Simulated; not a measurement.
The same calculation of K₂NaAlF₆, space group Fm-3m as a Python script and as an input file (the Python package of the program (0.2.0)).

Script `scf_k2naalf6.py`:
```python
# -*- coding: utf-8 -*-
'''Self-consistent field of K2NaAlF6 at the given structure.'''

from collections import Counter
from pathlib import Path
import json
import logging
import sys

import dft as az
from ase.io.cube import read_cube_data
from ase.units import Bohr
import pandas as pd
from pymatgen.core import Lattice, Structure
from pymatgen.io.ase import AseAtomsAdaptor

logging.basicConfig(stream=sys.stdout, format='%(levelname)s:%(name)s:%(message)s')
log = logging.getLogger('run')
log.setLevel(logging.INFO)

pmg_structure = Structure(
    Lattice([(0.0, 4.058, 4.058), (4.058, 0.0, 4.058), (4.058, 4.058, 0.0)]),
    ['K', 'K', 'Na', 'Al', 'F', 'F', 'F', 'F', 'F', 'F'],
    [
        (0.25, 0.25, 0.25),
        (0.75, 0.75, 0.75),
        (0.5, 0.5, 0.5),
        (0.0, 0.0, 0.0),
        (0.7775, 0.2225, 0.2225),
        (0.2225, 0.7775, 0.2225),
        (0.2225, 0.7775, 0.7775),
        (0.7775, 0.2225, 0.7775),
        (0.2225, 0.2225, 0.7775),
        (0.7775, 0.7775, 0.2225),
    ],
)
system = az.Crystal.from_ase(AseAtomsAdaptor.get_atoms(pmg_structure))

# functional, basis and sampling
calc = (
    system.calculation()
    .functional('pbesol')
    .basis(550)
    .kpoints(4)
    .occupations('Methfessel-Paxton')
    .scf(tolerance=1e-08)
    .forces()
    .density()
    .output_files(volumetric_format='cube')
)
done = calc.run(events_out='events.ndjson')
summary = done.report
with open('events.ndjson') as stream:
    kinds = Counter(json.loads(line)['event'] for line in stream)
print('events:', {kind: kinds[kind] for kind in ('scf_iter', 'scf_done', 'notice', 'finished')})

log.info(f'free energy      {summary["free_energy_ev"]:.5f} eV')
log.info(f'per atom         {summary["free_energy_ev"] / len(done.lattice.sites):.5f} eV')
log.info(f'SCF iterations   {summary["n_iterations"]}  (converged: {summary["converged"]})')

# forces, one row an atom
table = pd.DataFrame(summary['forces_ev_ang'], columns=['fx', 'fy', 'fz'])
table.insert(0, 'atom', [site['symbol'] for site in summary['lattice']['sites']])
print(table.round(4).to_string())

# cube files hold the density in electrons per cubic bohr
folder = Path(done.write_results('cubes'))
print(''.join(open(folder / 'rho.cube').readlines()[: 6 + 6]), end='')
values, cube_atoms = read_cube_data(str(folder / 'rho.cube'))
print('electrons from the file:', round(values.mean() * cube_atoms.get_volume() / Bohr ** 3, 3))

keep = ['free_energy_ev', 'energy_sigma0_ev', 'fermi_energy_ev', 'n_iterations', 'converged', 'magnetization_mub', 'n_kpoints']
with open('k2naalf6.json', 'w') as handle:
    json.dump({key: summary[key] for key in keep}, handle, indent=1)
```

Output of `python scf_k2naalf6.py`:
```text
events: {'scf_iter': 7, 'scf_done': 1, 'notice': 3, 'finished': 1}
INFO:run:free energy      -9850.36490 eV
INFO:run:per atom         -985.03649 eV
INFO:run:SCF iterations   7  (converged: True)
  atom     fx     fy     fz
0    K  0.000  0.000  0.000
1    K  0.000  0.000 -0.000
2   Na  0.000  0.000 -0.000
3   Al -0.000  0.000 -0.000
4    F  0.277 -0.000 -0.000
5    F  0.000  0.277  0.000
6    F -0.277  0.000  0.000
7    F -0.000 -0.277  0.000
8    F  0.000 -0.000  0.277
9    F -0.000 -0.000 -0.277
dft rho
values in e/bohr^3 (x slowest, z fastest)
   10    0.000000    0.000000    0.000000
   45    0.000000    0.170411    0.170411
   45    0.170411    0.000000    0.170411
   45    0.170411    0.170411    0.000000
   19   19.000000    3.834254    3.834254    3.834254
   19   19.000000   11.502763   11.502763   11.502763
   11   11.000000    7.668509    7.668509    7.668509
   13   13.000000    0.000000    0.000000    0.000000
    9    9.000000    3.412486    7.668509    7.668509
    9    9.000000    7.668509    3.412486    7.668509
electrons from the file: 72.0
```

`input.yaml`:
```yaml
crystal:
  lattice:
    - [0.0, 4.058, 4.058]
    - [4.058, 0.0, 4.058]
    - [4.058, 4.058, 0.0]
  atoms:
    - { symbol: K, position: [0.25, 0.25, 0.25] }
    - { symbol: K, position: [0.75, 0.75, 0.75] }
    - { symbol: Na, position: [0.5, 0.5, 0.5] }
    - { symbol: Al, position: [0.0, 0.0, 0.0] }
    - { symbol: F, position: [0.7775, 0.2225, 0.2225] }
    - { symbol: F, position: [0.2225, 0.7775, 0.2225] }
    - { symbol: F, position: [0.2225, 0.7775, 0.7775] }
    - { symbol: F, position: [0.7775, 0.2225, 0.7775] }
    - { symbol: F, position: [0.2225, 0.2225, 0.7775] }
    - { symbol: F, position: [0.7775, 0.7775, 0.2225] }
basis:
  ecutwfc: 550.0
kpoints:
  mp_grid: { grid: [4, 4, 4] }
hamiltonian:
  xc: pbesol
scf:
  convergence: { dr2_threshold: 1.0e-08 }
  occupations: { method: methfessel_paxton }
output:
  write_density: true
  volumetric_format: cube
  forces: true
```

The program run on that file:
```console
$ dft run input.yaml --threads 1 --pin off --max-ram 3072MiB --backend cpu --events-out ev --progress --plain --runs-dir out
Engine: dft, x86_64-unknown-linux-gnu
Pseudopotentials: kind: paw
Pseudopotential: K, paw, valence charge 9, recommended cutoff 420 eV (normal), K.paw
Pseudopotential: Na, paw, valence charge 9, recommended cutoff 420 eV (normal), Na.paw
Pseudopotential: Al, paw, valence charge 3, recommended cutoff 420 eV (normal), Al.paw
Pseudopotential: F, paw, valence charge 7, recommended cutoff 420 eV (normal), F.paw
Functional definition: PBEsol
  exchange = pbesol_x
  correlation = pbesol_c
Crystal: 10 atoms, lattice volume = 133.649 Å³
Basis set: ecut = 550 eV, 3839 PW (Γ), exchange–correlation on 90×90×90 points (8 copies of the dense FFT grid, shifted against one another)
Bands: 46, of which v1, the nominal top of the filled ones, is band 36 counted from 1 (35 counted from 0)
Symmetry: 48 space group operations
Space group: Fm-3m (ITA 225), of the structure as read, at distance tolerance 5.1e-5 Å
k-points: 8 of 64
Non-local potential: K, projectors of the file, l = 0: 3, l = 1: 2, l = 2: 2
Non-local potential: Na, projectors of the file, l = 0: 3, l = 1: 2, l = 2: 1
Non-local potential: Al, projectors of the file, l = 0: 2, l = 1: 2, l = 2: 1
Non-local potential: F, projectors of the file, l = 0: 2, l = 1: 2, l = 2: 1
PAW form: soft (Blöchl's): semilocal exchange-correlation on the pseudo side does not see the compensation charge
PAW frozen core: K, regenerated for the run's functional, and the local potential with it (the file was generated under x = pbe(κ = 0.804, μ = 0.2195149727645171), c = pbe(β = 0.06672455060314922))
PAW frozen core: Na, regenerated for the run's functional, and the local potential with it (the file was generated under x = pbe(κ = 0.804, μ = 0.2195149727645171), c = pbe(β = 0.06672455060314922))
PAW frozen core: Al, regenerated for the run's functional, and the local potential with it (the file was generated under x = pbe(κ = 0.804, μ = 0.2195149727645171), c = pbe(β = 0.06672455060314922))
PAW frozen core: F, regenerated for the run's functional, and the local potential with it (the file was generated under x = pbe(κ = 0.804, μ = 0.2195149727645171), c = pbe(β = 0.06672455060314922))
PAW one-centre angular grid: K, 110 points (default); XC on 64 Gauss nodes
PAW one-centre angular grid: Na, 110 points (default); XC on 64 Gauss nodes
PAW one-centre angular grid: Al, 110 points (default); XC on 64 Gauss nodes
PAW one-centre angular grid: F, 110 points (default); XC on 64 Gauss nodes
Initial density: superposition of atomic densities (neutral atoms: chi_scale 0, normalization atom), corrected by the library's trained network
Initial wavefunctions: pseudopotential atomic-orbital guess
Functional: x = pbesol(κ = 0.804, μ = 0.12345679012345678), c = pbesol(β = 0.046)
SCF iter   1: F=—  HF=-9850.403970 eV  |F-HF|=—  |Δ(HF+E_count)|=         —  Δρ=1.22e-2  dr2=1.25e-1  ethr=1.77e-3  ⟨swp⟩=10.1  Hψ=1908  notcnv=0
preconditioner: auto → Resta (q_TF=auto, 2.461 Å⁻¹)  ε∞=2.8  [insulator: Δε(μ)=6.877 eV  Ē_g=19.849 eV  σ=0.100 eV  W_gap=1.00  n_scr=26 (ndim 8)  ℏωp=26.9 eV  f_vac=0.059  D(μ)=0.00/eV (n_scr^D=0)  ε∞_Penn≈2.8]
SCF iter   2: F=—  HF=-9850.365045 eV  |F-HF|=—  |Δ(HF+E_count)|=   3.89e-2  S|Δr|=    0.00e0  Δρ=2.23e-3  dr2=2.21e-3  ethr=1.74e-4  ⟨swp⟩=2.0  Hψ=714  notcnv=0  defer=28
SCF iter   3: F=—  HF=-9850.364721 eV  |F-HF|=—  |Δ(HF+E_count)|=   3.23e-4  S|Δr|=    0.00e0  Δρ=8.58e-4  dr2=5.53e-4  ethr=3.07e-6  ⟨swp⟩=2.0  Hψ=479  notcnv=0  defer=8
automatic band count: iteration 3 solves 43 bands in place of 46: the levels show a gap, and the empty bands left out lie too high to hold charge; the band table lists the bands solved (type scf.n_extra_bands for more)
SCF iter   4: F=—  HF=-9850.364774 eV  |F-HF|=—  |Δ(HF+E_count)|=   5.26e-5  S|Δr|=    0.00e0  Δρ=2.24e-4  dr2=3.94e-5  ethr=7.68e-7  ⟨swp⟩=2.0  Hψ=575  notcnv=0  defer=8
SCF iter   5: F=—  HF=-9850.364785 eV  |F-HF|=—  |Δ(HF+E_count)|=   1.14e-5  S|Δr|=    0.00e0  Δρ=3.47e-5  dr2=1.45e-6  ethr=5.48e-8  ⟨swp⟩=2.1  Hψ=502  notcnv=0  defer=8
SCF iter   6: F=—  HF=-9850.364904 eV  |F-HF|=—  |Δ(HF+E_count)|=   1.19e-4  S|Δr|=    0.00e0  Δρ=7.71e-6  dr2=9.23e-8  ethr=2.01e-9  ⟨swp⟩=2.0  Hψ=521  notcnv=0  defer=8
SCF iter   7: F=-9850.364904 eV  HF=-9850.364904 eV  |F-HF|=1.05e-9  |Δ(HF+E_count)|=   1.58e-7  S|Δr|=    0.00e0  Δρ=1.51e-6  dr2=3.64e-9  ethr=1.39e-11  ⟨swp⟩=4.0  Hψ=1155  notcnv=0
SCF 1 converged in 7 iterations: F = -9850.364904 eV  dr2 = 3.64e-9
  greatest PAW one-centre occupation: 0.999 electrons in one spin orbital (limit 2), on the Na atom at site 2 (counted from 0), in its partial waves of l = 0
SCF converged after 7 iterations
Stability not checked: this state was not tested for a lower state beside it, because cold or Methfessel-Paxton smearing, or corrected tetrahedra, fill the levels in a way that the test cannot read (fill_not_monotonic; see scf.lower_state_search)
Free energy (F): -9850.364904 eV
Harris-Foulkes:  -9850.364904 eV  (|F-HF|=1.05e-9)
Internal energy: -9850.364904 eV  (E = F + TS)
E sigma→0 (E₀):  -9850.364904 eV
Fermi energy:    5.418404 eV
Step filling:    the computed levels leave a gap of 7.0362 eV = 70.4 smearing widths at the electron count; against every level under it full and every level over it empty, smearing changes F+E_penalty+E_count by +0.00e0 meV and its σ→0 estimate by +0.00e0 meV
--- Per-component energies (eV) ---
  E_band       = -574.854961
  E_kinetic    = 1900.482590
  E_local      = -5643.768188  (includes V_loc(G=0)·N_el)
  E_nonlocal   = 596.155731
  E_hartree    = 2045.567696
  E_xc         = -821.466392
  E_vxc        = -1021.132543  (∫ρ·V_xc dr)
  E_paw        = -3395.170342  (= ΣΔE_a)
  E_vpaw       = -497.733203  (= ΣTr[D̂ρ^β])
  E_aug_tail   = 0.002767  (compensation charges beyond the density's cutoff)
  E_ewald      = -4532.713027
  E_core_change = 0.544259  (= ΣΔE_core)
  E_smearing   = -0.000000  (= −TS)
  E_closure    = -0.000000  (closes the sum)
  Σ components = -9850.364904   (vs F -9850.364904, Δ=0.00e0)
--- Forces (eV/Å), atoms counted from 1 ---
  atom   1  K     -0.00000000     0.00000000    -0.00000000
  atom   2  K     -0.00000000    -0.00000000     0.00000000
  atom   3  Na     0.00000000     0.00000000     0.00000000
  atom   4  Al    -0.00000000     0.00000000     0.00000000
  atom   5  F      0.27701185    -0.00000000     0.00000000
  atom   6  F     -0.00000000     0.27701185     0.00000000
  atom   7  F     -0.27701185     0.00000000    -0.00000000
  atom   8  F     -0.00000000    -0.27701185     0.00000000
  atom   9  F     -0.00000000     0.00000000     0.27701185
  atom  10  F     -0.00000000    -0.00000000    -0.27701185
  max |Σ_I F_I| component: 1.11e-16 eV/Å
```

Reading the output:
- Total energies depend on the potentials; only differences at equal settings carry meaning.
- Grid values close to the nuclei reflect the PAW or pseudopotential construction, not the all-electron fields.
- The starting cell is as deposited in a crystallographic database; the results hold for this polymorph, which needn't be the stable one.
- Finished in 4.7 s on 1 thread of Intel(R) Xeon(R) Platinum 8488C (Sapphire Rapids), with other jobs on the host, peak memory 0.61 GiB.

(A comment or docstring line of the script was reworded after the run, the code is as it ran; lines on the test bed's own set-up are left out of the output.)
